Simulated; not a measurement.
## InGa3N4: pressure against volume

InGa3N4, P3m1, a = 3.267 Å, c = 10.719 Å. The structure is a Materials Project entry; whether it is the stable form wasn't checked. The program: r2SCAN, PAW, 500 eV, Γ-centred 12×12×4 mesh on 8 atoms, Gaussian smearing 0.02 eV; no spin polarisation. Shape and atoms are relaxed at each volume; pressure is positive in compression.

| V (Å³/atom) | P (GPa) |
| --- | --- |
| 10.898 | 29.62 |
| 11.269 | 20.34 |
| 11.641 | 12.44 |
| 12.012 | ? |
| 12.384 | -0.01 |
| 12.755 | -4.89 |
| 13.127 | -9.03 |
| 13.622 | -13.60 |

**Question.** Take V0 = 12.384 Å³/atom, count pressures from its P0 = -0.01 GPa, fit the third-order Birch–Murnaghan form to the other rows, and predict the missing pressure.

**Answer.** With the Eulerian strain f = ½[(V0/V)^(2/3) − 1] and y = (P − P0)/[3f(1 + 2f)^(5/2)], the form is the line y = B0 + 1.5 B0 (B0′ − 4) f. Rows (f, y): 0.04448, 179.4; 0.03246, 178.6; 0.02106, 177.7; -0.00974, 175.4; -0.01905, 173.9; -0.03077, 172.6. Means f = 0.006407, y = 176.27; Σ(Δf)² = 0.004634, ΣΔfΔy = 0.4116; the slope is their ratio. y = 175.7 + 88.83 f GPa, so B0 = 175.7 GPa and B0′ = 4 + 2 × (88.83)/(3 × 175.7) = 4.34. At V = 12.012, f = 0.01027, y = 176.61 and P = 5.72 GPa. The run gave 5.72 GPa, the same to the digits shown.

The fit describes a stiff solid that hardens under compression: equal volume steps cost more pressure on the compressed side than they release on the expanded side. This is typical of polar covalent nitrides, where short, strong metal–nitrogen bonds resist compression and the overlap repulsion between closed shells grows steeply as they shorten. Expansion moves the bonds towards the softer, attractive side of the potential. Indium probably makes the compound more compressible than pure GaN, since In–N bonds are longer and weaker than Ga–N bonds.

With B0′ = 4.34, the third-order term is only a modest correction to the second-order form, so the missing pressure is governed mainly by B0. Its agreement with the run supports a smooth equation of state near equilibrium, but as an interpolation at small strain it is a mild test of B0′ and says little about extrapolation to stronger compression. Nor does a smooth curve along one relaxed structure rule out a pressure-driven transition to a denser, six-coordinate phase, as known for the parent nitrides.

Wall-clock times with 8 atoms in the input, where recorded: r2SCAN fixed-volume relaxation (7 runs), 44 to 98 s each on 2 threads of Intel Xeon 6975P-C (Granite Rapids); r2SCAN cell relaxation, 2.7 min on 2 threads of AMD EPYC 7R43 (Zen 3). Launch command: `dft run input.yaml --threads 2 --pin off --max-ram 5120MiB --backend cpu --events-out ev --progress --plain --runs-dir out`. The times give a sense of scale, and aren't a controlled comparison. The hosts were shared with other jobs. The program was a development build.
